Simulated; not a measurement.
# ZrS: pressure against volume

ZrS, Fm-3m, a = 5.166 Å. The structure is a COD entry; whether it is the stable form wasn't checked. The program: PBEsol, PAW, 420 eV, Γ-centred 14×14×14 mesh on 2 atoms, Gaussian smearing 0.10 eV; no spin polarisation. Symmetry fixes shape and atoms, so the cell is only scaled; pressure is positive in compression.

| V (Å³/atom) | P (GPa) |
| --- | --- |
| 15.167 | ? |
| 15.684 | 17.19 |
| 16.201 | 10.50 |
| 16.718 | 4.82 |
| 17.235 | -0.01 |
| 17.752 | -4.11 |
| 18.269 | -7.59 |
| 18.958 | -11.41 |

**Question.** Take V0 = 17.235 Å³/atom, count pressures from its P0 = -0.01 GPa, fit the third-order Birch–Murnaghan form to the other rows, and predict the missing pressure.

**Answer.** With the Eulerian strain f = ½[(V0/V)^(2/3) − 1] and y = (P − P0)/[3f(1 + 2f)^(5/2)], the form is the line y = B0 + 1.5 B0 (B0′ − 4) f. Rows (f, y): 0.03244, 151.0; 0.02105, 150.1; 0.01026, 149.2; -0.00976, 147.1; -0.01905, 146.2; -0.03077, 144.7. Means f = 0.0006950, y = 148.05; Σ(Δf)² = 0.003003, ΣΔfΔy = 0.2982; the slope is their ratio. y = 148.0 + 99.32 f GPa, so B0 = 148.0 GPa and B0′ = 4 + 2 × (99.32)/(3 × 148.0) = 4.45. At V = 15.167, f = 0.04447, y = 152.42 and P = 25.15 GPa. The run gave 25.08 GPa, so the fit is 0.07 GPa too high, a small miss on the scale of the series.

Wall times with 2 atoms in the input, where recorded: PBEsol single point (7 runs), 4.7 to 8.6 s each on one thread of Intel Xeon Platinum 8259CL (Skylake/Cascade Lake); PBEsol cell relaxation, 8.6 s on one thread of Intel Xeon 6975P-C (Granite Rapids). This isn't a like-for-like benchmark. The hosts were shared, and the program was a development build.
